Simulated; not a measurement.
Structure: Al2ZnSe4 (started from an entry of an open crystallographic database), at its r2SCAN minimum. It is tetragonal, I-4 (No. 82); a = 5.573 Å, c = 10.901 Å in the conventional setting, 24.18 Å³ an atom. Around Al lie 4 Se at 2.40 Å; around Zn lie 4 Se at 2.47 Å; around Se lie 2 Al at 2.40 Å and 1 Zn at 2.47 Å.

```cif
data_structure
_symmetry_space_group_name_H-M 'I-4'
_symmetry_Int_Tables_number 82
_cell_length_a 5.5726
_cell_length_b 5.5726
_cell_length_c 10.9015
_cell_angle_alpha 90.000
_cell_angle_beta 90.000
_cell_angle_gamma 90.000
_cell_volume 338.53
loop_
_atom_site_label
_atom_site_type_symbol
_atom_site_symmetry_multiplicity
_atom_site_Wyckoff_symbol
_atom_site_fract_x
_atom_site_fract_y
_atom_site_fract_z
_atom_site_occupancy
Al1 Al 2 c 0.00000 0.50000 0.25000 1
Al2 Al 2 b 0.50000 0.50000 0.00000 1
Zn1 Zn 2 a 0.00000 0.00000 0.00000 1
Se1 Se 8 g 0.26143 0.24878 0.13129 1
```

3 runs of a plane-wave code on this cell differ in the functional (and in the settings that go with it). Levels are in eV from each run's valence top; v1 is the last filled band, c1 the first empty one.

Run A, mean stress +1.8 GPa (compression positive):

| point | v2 | v1 | c1 | c2 |
| --- | --- | --- | --- | --- |
| Γ | 0.00 | 0.00 | 2.28 | 2.87 |
| X | -0.35 | -0.06 | 2.74 | 3.63 |
| P | -0.35 | -0.19 | 3.39 | 3.73 |
| N | -0.88 | -0.29 | 4.22 | 4.42 |
| M | -0.58 | -0.58 | 2.90 | 2.90 |
| S | -0.56 | -0.24 | 3.59 | 4.04 |

Run B, mean stress +0.2 GPa (compression positive):

| point | v2 | v1 | c1 | c2 |
| --- | --- | --- | --- | --- |
| Γ | 0.00 | 0.00 | 3.95 | 4.39 |
| X | -0.41 | -0.10 | 4.45 | 5.31 |
| P | -0.40 | -0.24 | 5.18 | 5.44 |
| N | -0.96 | -0.35 | 5.95 | 6.19 |
| M | -0.66 | -0.66 | 4.41 | 4.41 |
| S | -0.62 | -0.28 | 5.19 | 5.73 |

Run C, mean stress +0.3 GPa (compression positive):

| point | v2 | v1 | c1 | c2 |
| --- | --- | --- | --- | --- |
| Γ | 0.00 | 0.00 | 3.30 | 3.71 |
| X | -0.39 | -0.09 | 3.77 | 4.62 |
| P | -0.39 | -0.23 | 4.49 | 4.74 |
| N | -0.94 | -0.33 | 5.24 | 5.47 |
| M | -0.64 | -0.64 | 3.73 | 3.73 |
| S | -0.61 | -0.27 | 4.50 | 5.03 |

Q: Match the runs to PBE, HSE06, PBE0.

A: A is PBE, B is PBE0, C is HSE06. In order of the gap: PBE 2.28, HSE06 3.30, PBE0 3.95 eV.

No spin polarisation and no zero-point or thermal motion.

The runs are scalar-relativistic, without spin-orbit coupling.

The stress of a hybrid is loosely converged in these runs.

The meshes of the hybrids are coarse, so their gaps aren't converged to the digits shown.

Wall-clock times with 7 atoms in the input: PBE band structure, 23 s on 2 threads; PBE relaxation, 50 s on 2 threads; PBE0 single point, 62 s on one NVIDIA H100 GPU, with 2 threads; r2SCAN relaxation, 88 s on 2 threads; HSE06 single point, 1.8 min on one NVIDIA H100 GPU, with 2 threads. They ran on 2 threads of AMD EPYC 7R13 (Zen 3), plus one NVIDIA H100 GPU for 2 of the runs. The times give a sense of scale, and aren't a controlled comparison. The hosts were shared, and the program was a development build.
